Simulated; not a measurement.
## Sr2Si: the gap from level to level

A database entry relaxed whole under r2SCAN at zero pressure (Pnma, No. 62):

```
CELL_PARAMETERS angstrom
8.13260 0.00000 0.00000
0.00000 5.14034 0.00000
0.00000 0.00000 9.57081
ATOMIC_POSITIONS crystal
Sr 0.84883 0.25000 0.07836
Sr 0.65117 0.75000 0.57836
Sr 0.34883 0.25000 0.42164
Sr 0.15117 0.75000 0.92164
Sr 0.98091 0.25000 0.67440
Sr 0.51909 0.75000 0.17440
Sr 0.48091 0.25000 0.82560
Sr 0.01909 0.75000 0.32560
Si 0.24626 0.25000 0.10160
Si 0.25374 0.75000 0.60160
Si 0.74626 0.25000 0.39840
Si 0.75374 0.75000 0.89840
```

Its volume is 33.34 Å³ an atom, -0.0 % against the entry's 33.35, a cell as deposited in COD (1978).

Single points on this cell with plane-wave PAW DFT (r2SCAN 500 eV, hybrids 420 eV; fermi-dirac occupations of width 0.020 eV; no moments): r2SCAN on a 4×6×4 Γ-centred mesh; HSE06 on a 4×4×2 Γ-centred mesh; PBE0 on a 4×4×2 Γ-centred mesh.

Problem. What does each level give for gap and charges?

Solution. The runs give:

| level | gap (eV), or kind | pressure (GPa) | Bader charge of Sr (e) | Bader charge of Si (e) |
| --- | --- | --- | --- | --- |
| r2SCAN | 0.62 | 0.0 | +1.26 | -2.53 |
| HSE06 | 0.81 | 0.0 | +1.25 | -2.51 |
| PBE0 | 1.40 | -0.1 | +1.26 | -2.52 |

Under r2SCAN the gap is 0.62 eV, over mesh and band path. HSE06 moves it by +0.19 eV and PBE0 by +0.78 eV; PBE0 keeps its exact exchange at long range, which widens the gap over HSE06's by 0.58 eV on their common mesh.

Caveats: the relaxation kept the start's symmetry; HSE06 is read on its mesh and at the zone's corners, PBE0 on its mesh alone; hybrid pressures are good to a few tenths of a GPa; pressure is positive in compression.

Timing: 4 timed runs behind this (inputs of 12 atoms) took 91 s to 15 min of wall time each, on 4 threads of Intel Xeon Platinum 8488C (Sapphire Rapids). Launch command: `dft run input.yaml --threads 4 --pin off --max-ram 10240MiB --backend cpu --events-out ev --progress --plain --runs-dir out`. The hosts were shared with other jobs. The program was a development build.
